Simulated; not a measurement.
# AlAs (F-43m): further runs

One crystal, AlAs, is run at these levels: PBEsol, PBE; tasks: relaxation of cell and atoms, single point.

Everything below comes from runs of the program. Logs are shortened: lines on timing, memory, paths and dates and some standing lists are left out, and cuts for length are marked.

### 1 Starting point

The structure is cubic, space group F-43m (No. 216). The conventional cell has a = 5.661 Å, b = 5.661 Å, c = 5.661 Å, α = 90.00°, β = 90.00°, γ = 90.00°. As (site symmetry -43m) is surrounded by 4 Al at 2.45 Å. Around Al (site symmetry -43m) lie 4 As at 2.45 Å.

### 2 Relaxation of cell and atoms, PBEsol

Input file input.yaml:

```yaml
crystal:
  lattice:
    - [0.0, 2.8304, 2.8304]
    - [2.8304, 0.0, 2.8304]
    - [2.8304, 2.8304, 0.0]
  atoms:
    - { symbol: As, position: [0.75, 0.75, 0.75] }
    - { symbol: Al, position: [0.0, 0.0, 0.0] }
hamiltonian:
  xc: pbesol
  pseudopotentials: { kind: paw }
kpoints:
  mp_grid: { grid: [8, 8, 8] }
scf:
  occupations: { method: fermi_dirac, width: 0.05 }
output:
  forces: true
  stress: true
relax:
  f_tol: 0.01
  max_steps: 40
  cell: { stress_tol: 0.05 }
```

Potentials or basis: built-in PAW.

Launch:

```bash
> dft run input.yaml --threads 2 --pin off --max-ram 5120MiB --backend cpu --events-out ev --progress --plain --runs-dir out
```

Standard output:

```text
Warning: RAYON_NUM_THREADS=2 ignored (pool sized by the plan → 2); use --threads N
Engine: dft, aarch64-unknown-linux-gnu
Pseudopotentials: kind: paw
Pseudopotential: As, paw, valence charge 15, recommended cutoff 420 eV (normal), As.paw
Pseudopotential: Al, paw, valence charge 3, recommended cutoff 420 eV (normal), Al.paw
Functional definition: PBEsol
  exchange = pbesol_x
  correlation = pbesol_c
Crystal: 2 atoms, lattice volume = 45.350 Å³
Basis set: ecut = 420 eV, 893 PW (Γ), exchange–correlation on 54×54×54 points (8 copies of the dense FFT grid, shifted against one another)
Bands: 13, of which v1, the nominal top of the filled ones, is band 9 counted from 1 (8 counted from 0)
Symmetry: 24 space group operations
Space group: F-43m (ITA 216), of the structure as read, at distance tolerance 3.6e-5 Å
k-points: 29 of 512 (time reversal used)
Non-local potential: As, projectors of the file, l = 0: 2, l = 1: 2, l = 2: 3, l = 3: 1
Non-local potential: Al, projectors of the file, l = 0: 2, l = 1: 2, l = 2: 1
PAW form: soft (Blöchl's): semilocal exchange-correlation on the pseudo side does not see the compensation charge
PAW frozen core: As, regenerated for the run's functional, and the local potential with it (the file was generated under x = pbe(κ = 0.804, μ = 0.2195149727645171), c = pbe(β = 0.06672455060314922))
PAW frozen core: Al, regenerated for the run's functional, and the local potential with it (the file was generated under x = pbe(κ = 0.804, μ = 0.2195149727645171), c = pbe(β = 0.06672455060314922))
PAW one-centre angular grid: As, 590 points (default); XC on 64 Gauss nodes
PAW one-centre angular grid: Al, 110 points (default); XC on 64 Gauss nodes
Initial density: superposition of atomic densities (neutral atoms: chi_scale 0, normalization atom), corrected by the library's trained network
Initial wavefunctions: pseudopotential atomic-orbital guess
Functional: x = pbesol(κ = 0.804, μ = 0.12345679012345678), c = pbesol(β = 0.046)
SCF iter   1: F=—  HF=-5338.443342 eV  |F-HF|=—  |Δ(HF+E_count)|=         —  Δρ=2.71e-3  dr2=5.87e-3  ethr=1.77e-3  ⟨swp⟩=5.4  Hψ=2262  notcnv=0
preconditioner: auto → none  [insulator: Δε(μ)=1.292 eV  Ē_g=9.858 eV  σ=0.050 eV  W_gap=1.00  n_scr=14 (ndim 8)  ℏωp=15.6 eV  f_vac=0.006  D(μ)=0.00/eV (n_scr^D=0)  ε∞_Penn≈3.5]
SCF iter   2: F=—  HF=-5338.441571 eV  |F-HF|=—  |Δ(HF+E_count)|=   1.77e-3  Δρ=1.10e-3  dr2=5.52e-4  ethr=3.26e-5  ⟨swp⟩=2.6  Hψ=840  notcnv=0
SCF iter   3: F=—  HF=-5338.441570 eV  |F-HF|=—  |Δ(HF+E_count)|=   1.56e-6  Δρ=3.51e-4  dr2=5.30e-5  ethr=3.07e-6  ⟨swp⟩=2.0  Hψ=493  notcnv=0
SCF iter   4: F=—  HF=-5338.441550 eV  |F-HF|=—  |Δ(HF+E_count)|=   1.98e-5  Δρ=8.07e-5  dr2=1.63e-6  ethr=2.95e-7  ⟨swp⟩=2.6  Hψ=582  notcnv=0
SCF iter   5: F=—  HF=-5338.441551 eV  |F-HF|=—  |Δ(HF+E_count)|=   7.85e-7  Δρ=1.00e-5  dr2=2.51e-8  ethr=9.05e-9  ⟨swp⟩=2.0  Hψ=621  notcnv=0
SCF iter   6: F=-5338.441551 eV  HF=-5338.441551 eV  |F-HF|=5.16e-9  |Δ(HF+E_count)|=   8.27e-8  Δρ=3.12e-6  dr2=2.82e-9  ethr=1.39e-10  ⟨swp⟩=4.0  Hψ=1089  notcnv=0
SCF 1 converged in 6 iterations: F = -5338.441551 eV  dr2 = 2.82e-9
relax step   1: F+E_penalty+E_count = -5338.44155080 eV  Δ(F+E_penalty+E_count) = +0.000e0 eV  max|allowed force component| = 8.963e-17 eV/Å  Δτ_max = 0.0000 Å  P = +0.539 GPa  Ω = 45.350 Å³  (6 SCF iters, dr2 threshold 1.00e-7 eV, accepted)
[... 19 lines left out ...]
relax step   3: F+E_penalty+E_count = -5338.44205073 eV  Δ(F+E_penalty+E_count) = -1.763e-6 eV  max|allowed force component| = 3.498e-17 eV/Å  Δτ_max = 0.0000 Å  P = +0.001 GPa  Ω = 45.682 Å³  energy of the carried Pulay correction = -5.651e-5 eV  (4 SCF iters, dr2 threshold 1.12e-8 eV, accepted)
Initial wavefunctions: pseudopotential atomic-orbital guess (no wavefunctions were taken with the density)
iter 1 solved again at ethr=1.12e-7 eV; its pass at ethr=3.10e-3 eV (dr2=2.02e-5 eV) is discarded
SCF iter   1: F=—  HF=-5338.442134 eV  |F-HF|=—  |Δ(HF+E_count)|=         —  Δρ=4.19e-6  dr2=1.93e-9  ethr=1.12e-7  ⟨swp⟩=2.7  Hψ=3164  notcnv=0
eigensolver tolerance schedule: the retry pair's looser diagonalisation over-reported the residual by 10462.69 of it (diagonalisation noise at 0.61 of the residual, at the tolerance the schedule requests for it); recorded, not acted on — ethr = c·dr2/N_el stays at c = 1.0e-1
SCF iter   2: F=—  HF=-5338.442105 eV  |F-HF|=—  |Δ(HF+E_count)|=   2.90e-5  Δρ=2.37e-6  dr2=7.83e-10  ethr=1.07e-11  ⟨swp⟩=2.7  Hψ=679  notcnv=0
SCF iter   3: F=—  HF=-5338.442105 eV  |F-HF|=—  |Δ(HF+E_count)|=   1.53e-9  Δρ=6.71e-7  dr2=5.25e-11  ethr=4.35e-12  ⟨swp⟩=2.1  Hψ=453  notcnv=0
SCF iter   4: F=-5338.442105 eV  HF=-5338.442105 eV  |F-HF|=1.82e-12  |Δ(HF+E_count)|=  1.67e-10  Δρ=7.18e-8  dr2=1.81e-12  ethr=1.00e-12  ⟨swp⟩=5.0  Hψ=1389  notcnv=0
SCF 4 converged in 4 iterations: F = -5338.442105 eV  dr2 = 1.81e-12
relax step   4: F+E_penalty+E_count = -5338.44210455 eV  Δ(F+E_penalty+E_count) = -5.382e-5 eV  max|allowed force component| = 2.421e-17 eV/Å  Δτ_max = 0.0000 Å  P = +0.003 GPa  Ω = 45.682 Å³  stress off target by 2.91e-3 GPa  SCF on the basis re-selected at this cell (its energy is not comparable with the rows above)  (4 SCF iters)
basis re-selected at this cell: Δ(F+E_penalty+E_count) = -5.382e-5 eV, ΔP = +0.002 GPa vs the last step (what re-selecting the basis moved, of the pressure what is left beyond the Pulay correction that the steps carried, after the strain that the cell walked since its last selection, with what the two solves' SCF thresholds leave and, on support functions, any second-order correction that the steps lacked; it is no measure of the basis error at this ecutwfc). This SCF's stress stands 2.91e-3 GPa from its target on what of the cell is left free (relax.cell.stress_tol is 5.00e-2 GPa) and its largest allowed force component is 2.42e-17 eV/Å (relax.f_tol is 1.00e-2 eV/Å): within both
SCF converged after 4 iterations
Free energy (F): -5338.442105 eV
Harris-Foulkes:  -5338.442105 eV  (|F-HF|=1.82e-12)
Internal energy: -5338.442105 eV  (E = F + TS)
E sigma→0 (E₀):  -5338.442105 eV
Entropy (-TS):   -0.000000 eV (-0.000 meV/atom)
Fermi energy:    6.872814 eV
--- Per-component energies (eV) ---
  E_band       = -269.802307
  E_kinetic    = 126.533377
  E_local      = -2121.635922  (includes V_loc(G=0)·N_el)
  E_nonlocal   = -657.652174
  E_hartree    = 1132.300258
  E_xc         = -117.929625
  E_vxc        = -108.268580  (∫ρ·V_xc dr)
  E_paw        = -2248.248276  (= ΣΔE_a)
  E_vpaw       = 226.620493  (= ΣTr[D̂ρ^β])
  E_aug_tail   = 0.000005  (compensation charges beyond the density's cutoff)
  E_ewald      = -1452.795315
  E_core_change = 0.985568  (= ΣΔE_core)
  E_smearing   = -0.000000  (= −TS)
  E_closure    = -0.000000  (closes the sum)
  Σ components = -5338.442105   (vs F -5338.442105, Δ=0.00e0)
--- Forces (eV/Å), atoms counted from 1 ---
  atom   1  As     0.00000000     0.00000000     0.00000000
  atom   2  Al    -0.00000000    -0.00000000     0.00000000
  max |Σ_I F_I| component: 4.87e-17 eV/Å
--- Stress (GPa, compression-positive) ---
        0.002915      -0.000000      -0.000000
       -0.000000       0.002915       0.000000
       -0.000000       0.000000       0.002915
  P = ⅓ Tr σ = 0.0029 GPa (0.029 kbar)
--- Relaxed structure (3 steps of the walk, 3 accepted, 1 SCFs on fresh bases) ---
  F+E_penalty+E_count = -5338.44210455 eV   max|allowed force component| = 2.421e-17 eV/Å   (the final SCF, on the basis selected at the relaxed cell)
  cell:  # Å, volume = 45.6820 Å³
    - [-1.7833802115134574e-34, 2.837298232979385, 2.837298232979385]
    - [2.837298232979385, 5.197279473553502e-33, 2.837298232979385]
    - [2.837298232979385, 2.837298232979385, 6.241830740297098e-33]
  atoms:
    - { symbol: As, position: [0.7499999999999998, 0.7499999999999998, 0.7499999999999998] }
    - { symbol: Al, position: [6.747740701611111e-34, -4.876518490239963e-34, -8.27874069273296e-34] }
```

Run time: 2.7 s. Hardware: 2 threads of Arm Neoverse V2, shared host; peak memory 0.31 GiB.

What came out:

- Free energy: -5338.4421 eV
- Relaxed volume: 22.84 Å³/atom
- Relaxed cell: a = 4.013 Å, b = 4.013 Å, c = 4.013 Å, α = 60.00°, β = 60.00°, γ = 60.00°
- Space group after relaxing (to 0.05 Å): F-43m (No. 216)
- Energy gained by relaxing: 0.3 meV/atom
- Ionic steps: 4
- Pressure after relaxing: 0.0 GPa
- Band gap on the k mesh: 1.34 eV

The path:
| step | energy change (eV) | largest force (eV/Å) | volume (Å³) |
| --- | --- | --- | --- |
| 1 | 0.0000 | 0.0000 | 45.35 |
| 2 | -0.0005 | 0.0000 | 45.64 |
| 3 | -0.0005 | 0.0000 | 45.68 |
| 4 | -0.0006 | 0.0000 | 45.68 |

Final structure:
```
As Al
1.0
     0.00000    2.83730    2.83730
     2.83730    0.00000    2.83730
     2.83730    2.83730    0.00000
As Al
1 1
Direct
  0.75000 0.75000 0.75000
  0.00000 0.00000 0.00000
```

Caveat: the plane-wave basis is chosen anew once the cell has moved, so the energies of steps on either side of that aren't comparable; the PAW data sets come from PBE, with cores solved anew for the run's functional, which leaves a small shift of forces and pressure.

### 3 Single point, PBE

input.yaml: that of step 2 with these lines changed.

```diff
@@ -9,6 +9,6 @@
 hamiltonian:
-  xc: pbesol
+  xc: pbe
   pseudopotentials: { kind: paw }
 kpoints:
-  mp_grid: { grid: [8, 8, 8] }
+  mp_grid: { grid: [5, 5, 5] }
 scf:
@@ -18,5 +18,2 @@
   stress: true
-relax:
-  f_tol: 0.01
-  max_steps: 40
-  cell: { stress_tol: 0.05 }
+  eigenvalues: true
```

Potentials or basis: built-in PAW.

Launch:

```bash
> dft run input.yaml --threads 2 --pin off --max-ram 5120MiB --backend cpu --events-out ev --progress --plain --runs-dir out
```

It took 0.43 s on 2 threads of Arm Neoverse V2, shared host; peak memory 0.27 GiB.

Results (log left out):

- Free energy: -5394.5674 eV
- Pressure: 2.7 GPa
- Band gap on the k mesh: 1.65 eV, indirect (least direct gap 2.05 eV)

Levels at points of the mesh, in eV from the valence-band top:
| k point | band 6 | band 7 | band 8 | band 9 | band 10 | band 11 | band 12 | band 13 |
| --- | --- | --- | --- | --- | --- | --- | --- | --- |
| (0.00, 0.00, 0.00) | -11.86 | 0.00 | 0.00 | 0.00 | 2.05 | 4.29 | 4.29 | 4.29 |

Caveat: odd divisions of the mesh miss points on the zone boundary, where band edges often lie, so the gap on the mesh can be too wide.
